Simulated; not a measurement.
## Zn-67 nuclear quadrupole resonance in LiZnPO4

Cell: a computed structure from the Materials Project (it need not be an observed phase), atoms as given.

Space group Pna2_1 (No. 33); a = 10.1724, b = 5.0362, c = 6.7743 Å.

| site | Wyckoff | site symmetry | x | y | z |
| --- | --- | --- | --- | --- | --- |
| Li | 4a | 1 | 0.6535 | 0.1862 | 0.7137 |
| Zn | 4a | 1 | 0.3454 | 0.8139 | 0.7130 |
| P | 4a | 1 | 0.0945 | 0.8157 | 0.4630 |
| O13 | 4a | 1 | 0.3411 | 0.1999 | 0.7730 |
| O14 | 4a | 1 | 0.8388 | 0.2998 | 0.1510 |
| O17 | 4a | 1 | 0.4461 | 0.7570 | 0.4662 |
| O18 | 4a | 1 | 0.1154 | 0.1221 | 0.4610 |

One atom of each set is listed.

All values are calculated (DFT, PBE, plane waves and PAW, scalar-relativistic, 420 eV cutoff, Γ-centred 3×5×4 k-points, Fermi–Dirac smearing 0.02 eV), not measured.

Zn-67: I = 5/2, Q = 122.0 mb (year-2017 value). Static lattice, zero field.

Question: At which frequencies do the Zn-67 NQR lines lie?

Answer: For I = 5/2 and η = 0 the lines are 3|C_Q|/20 and twice that; η pulls their ratio below 2. At large η the states mix, and weaker lines appear at sums of the main ones; lines under 5 % of the strongest are left out.

```
site  atoms  V_zz (10²¹ V/m²)  C_Q (MHz)     η  line frequencies (MHz)
  Zn      4              1.82       5.36  0.75        1.19, 1.48, 2.67
```

Hardware: 1 thread of Arm Neoverse V1 (aarch64; 8 cores open to the job, memory cap 2.5 GiB, no GPU), a shared host with a load of 4.2 a core. Wall time 2.6 min, CPU time 2.6 min, peak memory 0.87 GiB.
